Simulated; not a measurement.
# SrZn$_{2}$As$_{2}$: a fit and a missing row

SrZn$_{2}$As$_{2}$, P-3m1, a = 4.132 Å, c = 7.099 Å. The structure is a Materials Project entry; whether it is the stable form wasn't checked. The program: LDA, PAW, 420 eV, Γ-centred 12×12×6 mesh on 5 atoms, Gaussian smearing 0.01 eV; no spin polarisation. Shape and atoms are relaxed at each volume; pressure is positive in compression.

| V (Å³/atom) | P (GPa) |
| --- | --- |
| 19.736 | 4.74 |
| 20.366 | 2.16 |
| 20.996 | -0.01 |
| 21.626 | ? |
| 22.256 | -3.44 |

**Question.** Take V0 = 20.996 Å³/atom, count pressures from its P0 = -0.01 GPa, fit the third-order Birch–Murnaghan form to the other rows, and predict the missing pressure.

**Answer.** With the Eulerian strain f = ½[(V0/V)^(2/3) − 1] and y = (P − P0)/[3f(1 + 2f)^(5/2)], the form is the line y = B0 + 1.5 B0 (B0′ − 4) f. Rows (f, y): 0.02106, 67.8; 0.01026, 67.0; -0.01905, 66.1. Means f = 0.004090, y = 66.967; Σ(Δf)² = 0.0008615, ΣΔfΔy = 0.03440; the slope is their ratio. y = 66.80 + 39.93 f GPa, so B0 = 66.8 GPa and B0′ = 4 + 2 × (39.93)/(3 × 66.80) = 4.40. At V = 21.626, f = -0.00976, y = 66.41 and P = -1.86 GPa. The run gave -1.86 GPa, the same to the digits shown.

Wall-clock times with 5 atoms in the input, where recorded: LDA fixed-volume relaxation (4 runs), 30 to 36 s each; LDA cell relaxation, 66 s. They ran on 2 threads of Arm Neoverse V2. The times give a sense of scale, and aren't a controlled comparison. The hosts were shared with other jobs. The program was a development build.
